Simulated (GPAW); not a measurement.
## NiPt in GPAW: the effect of volume scale

The system is NiPt.

```xyz
2
Lattice="2.6918 0.0000 0.0000 0.0000 2.6918 0.0000 0.0000 0.0000 3.5543" Properties=species:S:1:pos:R:3 pbc="T T T"
Pt    0.0000    0.0000    0.0000
Ni    1.3459    1.3459    1.7772
```

The cell comes from a database or a generator and needn't be the stable form of this composition.

Alike in all runs:

- Program: GPAW 26.7.0
- Task: magnons
- Functional: LDA
- Potentials or basis: the program's PAW data sets (release 1.2.1) made for this functional
- Cutoff: 500 eV
- Basis: pw
- k mesh: 8 × 8 × 6
- Occupations: fermi-dirac, width 0.05 eV
- Spin: collinear spin, ferromagnetic start
- Starting moments: [0.0, 2.0] μB

Task: One run gave: moment 0.76 μB. Which volume scale did it use?
A. 1
B. 0.98
C. 1.02
D. 0.96

Result: D.

```csv
volume scale,moment (μB)
0.98,0.94
0.96,0.76
1,1.03
1.02,1.08
```

Caveats: all runs use coarse meshes; the number of bands moves the energies at small q by some ten meV; the exchange constants hang on this mesh and on the site radius; magnon energies are noisy on this mesh.

Runs at the PBE level aren't shown here.

Cost: 4 timed runs behind this (inputs of 2 atoms) took 3.9 to 4.2 min of wall time each, on one thread of Arm Neoverse V1. The hosts were shared with other jobs.
